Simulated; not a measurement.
TlF, DFT, PBE, all-electron LAPW, scalar-relativistic, run on 1 thread of Arm Neoverse V1 on a shared host.

The geometry is COD entry 1542071, unchecked; take it as a test cell.

Command: `dft run input.yaml --threads 1 --pin off --max-ram 2048MiB --backend cpu --events-out ev --progress --plain --runs-dir out`

```yaml
crystal:
  lattice:
    - [-1.8855, 1.8855, 3.0575]
    - [1.8855, -1.8855, 3.0575]
    - [1.8855, 1.8855, -3.0575]
  atoms:
    - { symbol: Tl, position: [0.0, 0.0, 0.0] }
    - { symbol: F, position: [0.5, 0.5, 0.0] }
kpoints:
  mp_grid: { grid: [14, 14, 14] }
scf:
  occupations: { method: fermi_dirac, width: 0.02 }
hamiltonian:
  xc: pbe
  pseudopotentials: { kind: all_electron, lapw: { basis_error: 0.00025 } }
output:
  forces: true
  stress: true
  eigenvalues: true
```

**Question.** How large is the problem that the program sets up?

**Answer.** 244 irreducible k-points, 461 plane waves at Γ, 32 bands.

**Question.** About how long does it take, and how much memory does it use?

**Answer.** 97 s of wall time for 8 SCF iterations, with a peak of 1 GiB. Times on shared machines scatter by tens of per cent.

**Question.** And the same cell and mesh by frozen-core PAW, asked for forces, stress, eigenvalues, efg, write_density, write_potential, elf, on the same hardware?

**Answer.** 13 s, peak memory 0.44 GiB.
